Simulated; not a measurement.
A plane-wave DFT run (scalar-relativistic PAW potentials unless the input names others): input and command.

```yaml
crystal:
  lattice:
    - [3.1014214576, 0.0, 0.0]
    - [-1.5507107288, 2.6859097701, 0.0]
    - [0.0, 0.0, 13.4321626442]
  atoms:
    - { symbol: Ti, position: [0.3333333333, 0.6666666667, 0.0826062831] }
    - { symbol: Ti, position: [0.3333333333, 0.6666666667, 0.4173937169] }
    - { symbol: Ti, position: [0.6666666667, 0.3333333333, 0.5826062831] }
    - { symbol: Ti, position: [0.6666666667, 0.3333333333, 0.9173937169] }
    - { symbol: Sn, position: [0.3333333333, 0.6666666667, 0.75] }
    - { symbol: Sn, position: [0.6666666667, 0.3333333333, 0.25] }
    - { symbol: C, position: [0.0, 0.0, 0.0] }
    - { symbol: C, position: [0.0, 0.0, 0.5] }
basis:
  ecutwfc: 500
  precision: f64
kpoints:
  mp_grid: { grid: [12, 12, 4] }
hamiltonian:
  xc: r2scan
scf:
  occupations: { method: gaussian, width: 0.1 }
  algorithm: density_mixing
  mixing: { algorithm: broyden, beta: 0.9, ndim: 4 }
  eigensolver: { kind: davidson }
output:
  forces: true
  eigenvalues: true
  stress: true
```

```bash
dft run input.yaml --threads 2 --pin off --max-ram 5120MiB --backend cpu --events-out ev --progress --plain --runs-dir out
```

Abridged log:
```
Basis set: ecut = 500 eV, 2857 PW (Γ), exchange–correlation on 96×96×400 points (64 copies of the dense FFT grid, shifted against one another)
Bands: 51, of which v1, the nominal top of the filled ones, is band 42 counted from 1 (41 counted from 0)
Symmetry: 24 space group operations
k-points: 57 of 576
SCF iter   1: F=—  HF=-22604.162280 eV  |F-HF|=—  |Δ(HF+E_count)|=         —  Δρ=1.33e-2  dr2=2.14e-1  dr2_τ=3.52e-1  ethr=1.77e-3  ⟨swp⟩=6.1  Hψ=12833  notcnv=1
SCF iter   2: F=—  HF=-22604.358386 eV  |F-HF|=—  |Δ(HF+E_count)|=   1.96e-1  Δρ=9.47e-3  dr2=9.74e-2  dr2_τ=1.48e-2  ethr=2.55e-4  ⟨swp⟩=5.7  Hψ=9964  notcnv=0  defer=5  κ⁻¹=1.0e0(r=1)
SCF iter   3: F=—  HF=-22604.341738 eV  |F-HF|=—  |Δ(HF+E_count)|=   1.66e-2  Δρ=2.73e-3  dr2=1.05e-2  dr2_τ=1.00e-3  ethr=1.16e-4  ⟨swp⟩=4.8  Hψ=8799  notcnv=0  defer=2  κ⁻¹=4.0e-2(r=2)
SCF iter   4: F=—  HF=-22604.340154 eV  |F-HF|=—  |Δ(HF+E_count)|=   1.58e-3  Δρ=5.18e-4  dr2=2.17e-4  dr2_τ=1.61e-5  ethr=2.99e-7  ⟨swp⟩=5.5  Hψ=14712  notcnv=0  κ⁻¹=6.7e-4(r=3)
SCF iter   5: F=—  HF=-22604.340278 eV  |F-HF|=—  |Δ(HF+E_count)|=   1.24e-4  Δρ=8.93e-5  dr2=8.03e-6  dr2_τ=4.41e-7  ethr=2.59e-7  ⟨swp⟩=3.1  Hψ=6218  notcnv=0  κ⁻¹=2.6e-5(r=4)
SCF iter   6: F=—  HF=-22604.340282 eV  |F-HF|=—  |Δ(HF+E_count)|=   4.25e-6  Δρ=3.60e-5  dr2=1.50e-6  dr2_τ=8.46e-8  ethr=9.56e-9  ⟨swp⟩=4.9  Hψ=8544  notcnv=0  κ⁻¹=1.5e-5(r=4)
SCF iter   7: F=—  HF=-22604.340283 eV  |F-HF|=—  |Δ(HF+E_count)|=   2.13e-7  Δρ=1.27e-5  dr2=2.16e-7  dr2_τ=1.47e-8  ethr=1.79e-9  ⟨swp⟩=4.7  Hψ=6637  notcnv=0  κ⁻¹=8.3e-5(r=4)
SCF iter   8: F=-22604.340283 eV  HF=-22604.340283 eV  |F-HF|=2.04e-8  |Δ(HF+E_count)|=   2.12e-8  Δρ=4.19e-6  dr2=3.00e-8  dr2_τ=9.27e-10  ethr=2.58e-10  ⟨swp⟩=3.9  Hψ=6066  notcnv=0
SCF 1 converged in 8 iterations: F = -22604.340283 eV  dr2 = 3.00e-8
  Residual-converged pass: ⟨swp⟩=3.9  Hψ=7344  notcnv=0  max |occ|·‖R‖ = 6.6e-6 eV (tolerance 6.7e-6 eV) dr2=2.20e-8  dr2_τ=6.45e-10  dr2_onsite=1.30e-9  max |Δocc| = 2.0e-8
SCF converged after 8 iterations
Stability not checked: this state was not tested for a lower state beside it, because the mixer in use, unlike msr1, does not test its closes by its own steps (another_mixer; see scf.mixing.algorithm and scf.lower_state_search)
Free energy (F): -22604.340283 eV
Harris-Foulkes:  -22604.340283 eV  (|F-HF|=2.04e-8)
Internal energy: -22604.320671 eV  (E = F + TS)
E sigma→0 (E₀):  -22604.330477 eV
Entropy (-TS):   -0.019612 eV (-2.451 meV/atom)
Fermi energy:    15.548490 eV
--- Forces (eV/Å), atoms counted from 1 ---
  atom   1  Ti     0.00000000     0.00000000     0.00454098
  atom   2  Ti     0.00000000     0.00000000    -0.00454098
  atom   3  Ti     0.00000000     0.00000000     0.00454098
  atom   4  Ti     0.00000000     0.00000000    -0.00454098
  atom   5  Sn     0.00000000     0.00000000     0.00000000
  atom   6  Sn     0.00000000     0.00000000     0.00000000
  atom   7  C      0.00000000     0.00000000     0.00000000
  atom   8  C      0.00000000     0.00000000     0.00000000
--- Stress (GPa, compression-positive) ---
       10.456524       0.000000       0.000000
        0.000000      10.456524       0.000000
        0.000000       0.000000      10.418554
  P = ⅓ Tr σ = 10.4439 GPa (104.439 kbar)
```

Apart from outputs, empty bands and the relaxation, which only the reference makes, the input differs from a reference run on usual settings in scf.algorithm: not typed → "density_mixing"; scf.mixing.algorithm: not typed → "broyden"; scf.mixing.beta: not typed → 0.9; scf.mixing.ndim: not typed → 4; scf.eigensolver.kind: not typed → "davidson"; basis.precision: not typed → "f64". The reference, at the same geometry, ended its own course with pressure 10.44 GPa, largest force 0.004 eV/Å, no gap on the mesh. This run converged in 8 SCF iterations with an energy at zero smearing within 0.01 meV/atom of the reference's, pressure 10.44 GPa, largest force 0.005 eV/Å, no gap on the mesh.

It took 32 s on 2 threads of Arm Neoverse V1 (shared host), peak memory 0.82 GiB.